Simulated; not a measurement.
## Formation energy of LuRu3B2

The computed numbers are results of PBE, scalar-relativistic (no spin polarisation) in a plane-wave PAW code at 420 eV, 6×6×10 k-mesh, Gaussian smearing of 0.05 eV; PAW files: the program's generated set soft_2.

The chain of runs began from a cell as deposited in COD, expanded in volume.

The structure is hexagonal, space group P6/mmm (No. 191). Conventional cell: a = 5.472 Å, b = 5.472 Å, c = 3.019 Å, α = 90.00°, β = 90.00°, γ = 120.00°. Lu (site symmetry 6/mmm) is surrounded by 2 Lu at 3.02 Å and 12 Ru at 3.12 Å and 6 B at 3.16 Å. B (site symmetry -6m2) has 6 Ru at 2.19 Å as nearest neighbours. Ru (site symmetry mmm) is surrounded by 4 B at 2.19 Å. (Shells end 15 % past the nearest neighbour.)

The elements were computed in their standard states with the same datasets, cutoff and functional. Total energies depend on the potentials used, so only differences within one code and one set of settings carry meaning.

Energy of the relaxed cell (6 atoms, smearing extrapolated to zero): -32683.038 eV. Elements, in eV/atom: Lu -14732.426, B -155.914, Ru -5878.688.

**Question.** What is the formation energy?

**Answer.** [-32683.038 − (1 × -14732.426 + 2 × -155.914 + 3 × -5878.688)] / 6 = -0.45 eV/atom, or -44 kJ per mole of atoms.

The value is for 0 K, without zero-point energy. A negative value shows stability against the elements alone, not against other compounds or structures.

With 79 valence electrons in the calculation's cell and no magnetic order, the bands, two electrons each, can't all be full or empty: band theory demands a metal. (Only strong correlation, outside this picture, could make a Mott insulator of it.)

These numbers lack spin–orbit coupling. Spin polarisation wasn't tried.

Cost: the PBE single point behind this (6 atoms in its input) needed 28 s of wall time on 4 threads of Arm Neoverse V1, with a peak memory of 0.69 GiB. Command: `dft run input.yaml --threads 4 --pin off --max-ram 8192MiB --backend cpu --events-out ev --progress --plain --runs-dir out`. The host was shared with other jobs. The program was a development build.
